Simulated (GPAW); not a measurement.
# Si (I4/mmm) in GPAW: further runs

One crystal, Si, is run at these levels: PBE, r2SCAN; tasks: single point.

All numbers are computed with GPAW 26.7.0; they aren't measurements. Logs are shortened: lines on timing, memory, paths and dates and some standing lists are left out, and cuts for length are marked. The log counts tension as positive stress, the text compression.

## (1) The structure

It takes space group I4/mmm (No. 139, tetragonal). Conventional cell: a = 3.254 Å, b = 3.254 Å, c = 2.641 Å, α = 90.00°, β = 90.00°, γ = 90.00°. Around Si (site symmetry 4/mmm) lie 10 Si at 2.64 to 2.65 Å.

This isn't the form of Si at room conditions, which is diamond.

## (2) Single point, PBE

File run.py:

```python
from ase.dft.bandgap import bandgap
from ase.io import read, write
from ase.units import GPa
from gpaw import GPAW, PW

atoms = read('Si.xyz')

calc = GPAW(mode=PW(450),
            xc='PBE',
            kpts={'size': (10, 10, 10), 'gamma': True},
            occupations={'name': 'fermi-dirac', 'width': 0.05},
            nbands=8,
            maxiter=120,
            txt='gpaw.txt')
atoms.calc = calc
energy = atoms.get_potential_energy()
forces = atoms.get_forces()
stress = atoms.get_stress()
calc.write('gs.gpw')
write('result.traj', atoms)
print(f'Energy: {energy:.6f} eV')
print('Forces (eV/A):')
print(forces.round(4))
print('Stress (GPa):', (stress / GPa).round(3))
print('Fermi level:', round(calc.get_fermi_level(), 4), 'eV')
print(f'Gap: {bandgap(calc)[0]:.4f} eV, direct: {bandgap(calc, direct=True)[0]:.4f} eV')
```

File Si.xyz:

```xyz
1
Lattice="-1.6269149300 1.6269149300 1.3203298500 1.6269149300 -1.6269149300 1.3203298500 1.6269149300 1.6269149300 -1.3203298500" Properties=species:S:1:pos:R:3 pbc="T T T"
Si     0.0000000000      0.0000000000      0.0000000000
```

Potentials or basis: GPAW PAW data sets (gpaw-data 1.2.1), pw.

On the command line:

```bash
OMP_NUM_THREADS=1 python run.py
```

gpaw.txt:

```text
__  _  _
 | _ |_)|_||  |
 |__||  | ||/\| - 26.7.0

Input parameters:
  mode=PW(ecut=450.00000000000006),
  kpts=MonkhorstPack(size=(10, 10, 10), gamma=True),
  maxiter=120,
  nbands=8,
  occupations=Occupations(name='fermi-dirac', width=0.05),
  xc=XC(name='PBE')

Diagonalizing LCAO Hamiltonian
Converting LCAO to pw mode

       Si

Atoms  # Å, Bohr magnetons
|   | symbol |        x |        y |        z |    initial magnetic moments |
|---|--------|----------|----------|----------|-----------------------------|
| 0 |     Si | 0.000000 | 0.000000 | 0.000000 | ( 0.0000,  0.0000,  0.0000) |

Unit cell  # Å
| periodic |         x |         y |         z |  lengths |     angles |
|----------|-----------|-----------|-----------|----------|------------|
|      yes | -1.626915 |  1.626915 |  1.320330 | 2.652730 | 104.343234 |
|      yes |  1.626915 | -1.626915 |  1.320330 | 2.652730 | 104.343234 |
|      yes |  1.626915 |  1.626915 | -1.320330 | 2.652730 | 120.300802 |

Number of symmetries: 16
Symmetry operations  # r_c * U_cc + t_c -> r_c
|    | kind |            matrix            |
|----|------|------------------------------|
|  0 |  σ   |  1, 1, 1,  0, 0,-1,  0,-1, 0 |
|  1 |  C4  |  1, 1, 1,  0, 0,-1, -1, 0, 0 |
|  2 |  E   |  1, 0, 0,  0, 1, 0,  0, 0, 1 |
|  3 |  σ   |  1, 0, 0,  0, 1, 0, -1,-1,-1 |
|  4 |  σ   |  0, 1, 0,  1, 0, 0,  0, 0, 1 |
|  5 |  C2  |  0, 1, 0,  1, 0, 0, -1,-1,-1 |
|  6 |  C2  |  0, 0, 1, -1,-1,-1,  1, 0, 0 |
|  7 |  S4  |  0, 0, 1, -1,-1,-1,  0, 1, 0 |
|  8 |  C4  |  0, 0,-1,  1, 1, 1,  0,-1, 0 |
|  9 |  σ   |  0, 0,-1,  1, 1, 1, -1, 0, 0 |
| 10 |  σ   |  0,-1, 0, -1, 0, 0,  1, 1, 1 |
| 11 |  C2  |  0,-1, 0, -1, 0, 0,  0, 0,-1 |
| 12 |  C2  | -1, 0, 0,  0,-1, 0,  1, 1, 1 |
| 13 |  i   | -1, 0, 0,  0,-1, 0,  0, 0,-1 |
| 14 |  S4  | -1,-1,-1,  0, 0, 1,  1, 0, 0 |
| 15 |  C2  | -1,-1,-1,  0, 0, 1,  0, 1, 0 |

BZ-sampling:
  Number of BZ points: 1000
  Number of IBZ points: 102

  Monkhorst-Pack size: [10, 10, 10]
  Monkhorst-Pack shift: [0.05, 0.05, 0.05]

K-points  # in reciprocal-cell coordinates
|     |                                coordinates |     weight |
|-----|--------------------------------------------|------------|
|   0 | (  0.00000000,   0.00000000,   0.00000000) | 0.00100000 |
|   1 | (  0.10000000,  -0.10000000,   0.00000000) | 0.00400000 |
|   2 | (  0.10000000,  -0.10000000,   0.10000000) | 0.00400000 |
|   3 | (  0.10000000,   0.00000000,   0.00000000) | 0.00800000 |
|   4 | (  0.10000000,   0.10000000,  -0.10000000) | 0.00200000 |
|   5 | (  0.20000000,  -0.20000000,   0.00000000) | 0.00400000 |
|   6 | (  0.20000000,  -0.20000000,   0.10000000) | 0.00800000 |
|   7 | (  0.20000000,  -0.20000000,   0.20000000) | 0.00400000 |
|   8 | (  0.20000000,  -0.10000000,   0.00000000) | 0.01600000 |
|   9 | (  0.20000000,  -0.10000000,   0.10000000) | 0.00800000 |
| ... |                                            |            |
| 101 | (  0.50000000,   0.50000000,   0.50000000) | 0.00100000 |

Plane wave coefficients: 312
Cutoff: 450.00000000000006 eV

Spin-components: 1 (collinear spins)
Bands:           8
Projectors:      5
Spin-degeneracy: 2
Datatype:        complex128

Parallelization:
  kpt:    1
  domain: 1
  band:   1

Density:
  Valence electrons: 4.0
  Components: 1
  Grid points: [14 14 14]
  Charge: 0.0  # |e|

Potential:
  Grid points: [14 14 14]

species:
  Si:
    name:    Silicon
    Z:       14.0
    valence: 4
    core:    10
    charge:  0.0  # [|e|]
    compensation charges:
      type: gauss
      rc: 0.33  # [Å]
      lmax: 2
    cutoffs:
      filter: 1.86  # [Å]
      core: 2.06  # [Å]
    projectors
    | kind |    occ | energy [eV] | rcut [Å] |
    |------|--------|-------------|----------|
    |   3s |  2.000 |     -10.812 |    1.058 |
    |   3p |  2.000 |      -4.081 |    1.058 |
    |    s |        |      16.399 |    1.058 |
    |    p |        |      23.130 |    1.058 |
    |    d |        |       0.000 |    1.058 |

    Using partial waves for Si as LCAO basis

Reference energy: -7886.344250  # eV

eigensolver:
  PPCG
  Converge bands: occupied
  niter=2

density mixing:
  MSR1-Mixer
  Pratt-step length: 0.05
  Maximum mixing coefficient: 0.75
  Old densities: 10
  SVD Regularization: 0.005
  Good broyden scale: 1.0
  Trust region scale: 1.0
  Backstep threshold: 4.0
  History deletion threshold: 6.0
  Fourier metric: weight=20.0, sigma=0.015

occupation numbers:
  Fermi-Dirac:
    width: 0.0500  # eV

poisson solver:
  ecut: 3600.0000000000005  # eV

xc functional:
  name: PBE with 2 nearest neighbor stencil

convergence criteria:
- Maximum [total energy] change in last 3 cyles: 0.0005 eV / valence electron
- Maximum integral of absolute [dens]ity change: 0.0001 electrons / valence electron
- Maximum integral of absolute [eigenst]ate change: 4e-08 eV^2 / valence electron
maximum number of iterations: 120

SCF iterations
|iter     | |      energy | eigst |  dens |
|---------|-|-------------|-------|-------|
|iter:   1| |   -4.912998 | +0.04 |       |
|iter:   2| |   -4.914409 | -3.17 | -1.19 |
|iter:   3| |   -4.918965 | -3.47 | -1.21 |
|iter:   4| |   -4.919612 | -4.19 | -1.74 |
|iter:   5| |   -4.919620c| -6.12 | -2.79 |
|iter:   6| |   -4.919621c| -7.10 | -3.31 |
|iter:   7| |   -4.919621c| -8.32c| -4.53c|

Converged in 7 steps
Energy contributions relative to reference atoms: (reference = -7886.344250)

Energy contributions:
  Kinetic:           5.127381
  Coulomb:          -3.182291
  Zero:             -0.023150
  External:          0.000000
  Xc:               -6.839600
  Entropy:          -0.003922
  Spinorbit:         0.000000
  ----------------------------
  Free energy:      -4.921581
  Extrapolated:     -4.919621

dipole moment: (-3.551348, -3.551348, -2.882112)  # |e|*Ang

Fermi level: 9.814
Eigenvalues  # (at kpt = [0.000, 0.000, 0.000])
| band index |      eig [eV] | occ [0-2] |
|------------|---------------|-----------|
|          0 |        -4.901 |     2.000 |
|          1 |        19.430 |     0.000 |
|          2 |        20.040 |     0.000 |
|          3 |        20.040 |     0.000 |
|          4 |        22.872 |     0.000 |
|          5 |        23.800 |     0.000 |
|          6 |        25.140 |     0.000 |
|          7 |        25.140 |     0.000 |

No gap
No difference between direct/indirect transitions

Forces  # eV/Ang
|       x |       y |       z |
|---------|---------|---------|
| 0.00000 | 0.00000 | 0.00000 |  # Si   0

Stress tensor  # eV/Ang^3
|         x |         y |         z |
|-----------|-----------|-----------|
| -0.030612 |  0.000000 | -0.000000 |
|  0.000000 | -0.030612 |  0.000000 |
| -0.000000 |  0.000000 | -0.021220 |

# Writing to gs.gpw (mode='')
```

It took 6 s on 1 thread of Arm Neoverse V1, shared host; peak memory 0.12 GiB.

What came out:

```yaml
Free_energy: -4.9216 eV
Pressure: 4.4 GPa
Band_gap_on_the_k_mesh: none (metal or under the smearing width)
```

Stress tensor (GPa, compression positive):
```
4.90 0.00 0.00
0.00 4.90 0.00
0.00 0.00 3.40
```

Caveat: the cutoff is short for stress and forces, so pressures can be off by a GPa or more.

## (3) Single point, r2SCAN

Changes to run.py since step 2:

```diff
@@ -1,3 +1,4 @@
 from ase.dft.bandgap import bandgap
-from ase.io import read, write
+from ase.io import write
+from ase.spacegroup import crystal
 from ase.units import GPa
@@ -5,6 +6,11 @@
 
-atoms = read('Si.xyz')
+# Si 2a
+atoms = crystal(['Si'],
+                basis=[[0.0, 0.0, 0.0]],
+                spacegroup=139, setting=1,  # I4/mmm
+                cellpar=[3.25382986, 3.25382986, 2.6406597, 90.0, 90.0, 90.0],
+                primitive_cell=True)
 
 calc = GPAW(mode=PW(450),
-            xc='PBE',
+            xc='MGGA_X_R2SCAN+MGGA_C_R2SCAN',
             kpts={'size': (10, 10, 10), 'gamma': True},
```

Potentials or basis: GPAW PAW data sets (gpaw-data 1.2.1), pw.

On the command line:

```bash
OMP_NUM_THREADS=1 python run.py
```

Run time: 22 s. Hardware: 1 thread of Arm Neoverse V1, shared host; peak memory 0.14 GiB.

The run converged. Its results:

* Free energy: -7.9840 eV
* Pressure: 1.1 GPa
* Band gap on the k mesh: none (metal or under the smearing width)

Stress tensor (GPa, compression positive):
```
 2.39  0.00  0.00
 0.00  2.39  0.00
 0.00  0.00 -1.50
```

Levels at points of the mesh, in eV from the Fermi level:
| k point | band 1 | band 2 | band 3 | band 4 | band 5 |
| --- | --- | --- | --- | --- | --- |
| (0.00, 0.00, 0.00) | -15.61 | 10.14 | 10.93 | 10.93 | 13.94 |
| (0.50, 0.00, 0.50) | -6.90 | -6.30 | 5.20 | 6.61 | 7.17 |
| (0.50, 0.50, 0.00) | -8.96 | -7.90 | 9.84 | 12.22 | 12.57 |
| (0.50, 0.50, 0.50) | -2.58 | -2.58 | -1.31 | 1.28 | 4.58 |

Caveat: the cutoff is short for stress and forces, so pressures can be off by a GPa or more; the PAW data sets were made with another functional, which shifts forces and pressure a little.
